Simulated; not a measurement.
# Calculated O-17 NMR of the central transition for ZnH2O2

Cell: a Materials Project structure (computed, not necessarily an observed phase), taken as it stands.

Space group P2_12_12_1 (No. 19); a = 4.7945, b = 5.0422, c = 8.5447 Å.

| site | Wyckoff | site symmetry | x | y | z |
| --- | --- | --- | --- | --- | --- |
| Zn | 4a | 1 | 0.0734 | 0.6449 | 0.1236 |
| H5 | 4a | 1 | 0.2542 | 0.1742 | 0.1549 |
| H9 | 4a | 1 | 0.0377 | 0.6382 | 0.8420 |
| O13 | 4a | 1 | 0.1804 | 0.3146 | 0.2247 |
| O17 | 4a | 1 | 0.8867 | 0.6141 | 0.9203 |

One atom of each set is listed.

The numbers come from a DFT calculation (r2SCAN, plane waves and PAW, scalar-relativistic, 500 eV cutoff, Γ-centred 5×5×3 k-points, Fermi–Dirac smearing 0.02 eV).

O-17 has I = 5/2 and Q = -25.58 mb (Pyykkö 2018); at 9.4 T its Larmor frequency is ν₀ = 54.3 MHz. Only the quadrupole interaction is simulated: positions count from each site's isotropic chemical shift, and shift anisotropy, dipolar and J coupling are left out.

(1) What does the O-17 spectrum (static powder) show for each site?

## Answers

(1) 

| site | first shell | C_Q (MHz) | η | P_Q (MHz) | δ_QIS (ppm) | breadth (kHz) |
| --- | --- | --- | --- | --- | --- | --- |
| O13 | 1 H at 0.99 Å, 2 Zn at 1.94–1.97 Å; also 1 H at 1.70 Å | -5.04 | 0.86 | 5.63 | -64.5 | 26.1 |
| O17 | 1 H at 0.99 Å, 2 Zn at 1.96–1.97 Å; also 1 H at 1.71 Å | -4.78 | 0.82 | 5.29 | -57.1 | 23.1 |

δ_QIS = −(ν_Q²/30ν₀²)[I(I+1) − 3/4](1 + η²/3) × 10⁶ ppm with ν_Q = 3|C_Q|/[2I(2I−1)]; it falls as 1/B₀² in ppm, and the breadth as 1/B₀ in kHz.

Hardware: 1 thread of Arm Neoverse V1 (aarch64; 8 cores open to the job, memory cap 2.5 GiB, no GPU), a shared host with a load of 0.5 a core. Wall time 90 s, CPU time 90 s, peak memory 0.83 GiB.
